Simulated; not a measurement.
# MgRh: how the free axis answers a strain

MgRh, Pm-3m, a = 3.083 Å. The structure is a COD entry; whether it is the stable form wasn't checked. The program: PBEsol, PAW, 420 eV, Γ-centred 16×16×16 mesh on 2 atoms, Gaussian smearing 0.10 eV; no spin polarisation. Series: biaxial strain in the a-b plane, c and atoms relaxed; x is the strain in per cent. y is the change of c in per cent of 3.083 Å.

```tsv
x (%)	y (%)
-4.5	?
-3.0	3.92
-1.5	1.82
0.0	0.00
1.5	-1.52
3.0	-2.84
4.5	-3.99
```

Task: Fit y = c1 x + c2 x² to the other rows, say what c1 measures, and predict the missing y.

Result: Least squares on the rows shown. y = −1.131 x + 0.05614 x². With no stress along c, c1 = −2C12/C11 = -1.131. At x = -4.5 the fit asked for gives 6.23 %. The run gave 6.29 %, so the fit is 0.06 % too low, within twice the rms miss on the fitted rows (0.04 %).

Wall-clock times with 2 atoms in the input, where recorded: PBEsol single point, 4.6 s; PBEsol cell relaxation (6 runs), 48 to 73 s each. They ran on one thread of Arm Neoverse V1. This isn't a like-for-like benchmark. The hosts were shared, and the program was a development build.
